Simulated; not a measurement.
**YC₂: experiment and calculation**

**The experiment to reproduce.**

From a printed reference work, data compilation, for a bulk crystal of YC2: lattice constant a 3.664 Å; lattice constant c 6.169 Å.

How close the calculation comes is told below.

All numbers below come from DFT PBEsol, scalar-relativistic, plane waves, PAW.

Settings: cutoff 420 eV, Γ-centred mesh 16×16×16 on the computed 3-atom cell, Gaussian smearing of 0.10 eV; no spin polarisation.

Relaxed structure, symmetry kept:

```cif
data_structure
_symmetry_space_group_name_H-M 'I4/mmm'
_symmetry_Int_Tables_number 139
_cell_length_a 3.6229
_cell_length_b 3.6229
_cell_length_c 6.1520
_cell_angle_alpha 90.000
_cell_angle_beta 90.000
_cell_angle_gamma 90.000
_cell_volume 80.75
loop_
_atom_site_label
_atom_site_type_symbol
_atom_site_symmetry_multiplicity
_atom_site_Wyckoff_symbol
_atom_site_fract_x
_atom_site_fract_y
_atom_site_fract_z
_atom_site_occupancy
Y1 Y 2 a 0.00000 0.00000 0.00000 1
C1 C 4 e 0.00000 0.00000 0.39436 1
```

| Property | Result |
| --- | --- |
| Space group | I4/mmm (No. 139) |
| Volume per atom | 13.46 Å³ |
| Formation energy from the elements' standard states (uncorrected) | -0.218 eV/atom |
| Kohn–Sham band gap | none (metal) |
| Density of states at the Fermi level | 0.75 states/eV per cell |
| Löwdin character within 0.5 eV of the Fermi level | Y 4d 54 %, C 2p 41 % |
| Bulk modulus | 118 GPa |
| Its pressure derivative | 4.5 |

A measured lattice constant a of YC2 is 3.664 Å (a printed reference work, data compilation); the calculated 3.623 Å misses it by -1.1 %. Measured lattice constant c of YC2: 6.169 Å (a printed reference work, data compilation). This calculation gives 6.152 Å (-0.3 %). The calculation is for 0 K without zero-point motion.

Timing: 11 of the runs behind this (inputs of 2 to 4 atoms) took 0.39 to 78 s of wall time each (median 40 s), on 1 to 4 threads of Arm Neoverse V2 (where recorded). Of these: PBEsol fixed-volume relaxation (7 runs), 38 to 43 s each on one thread; PBEsol single point, 50 s on one thread; PBEsol cell relaxation, 78 s on one thread. The times give a sense of scale, and aren't a controlled comparison. Some hosts were shared, and the program was a development build.
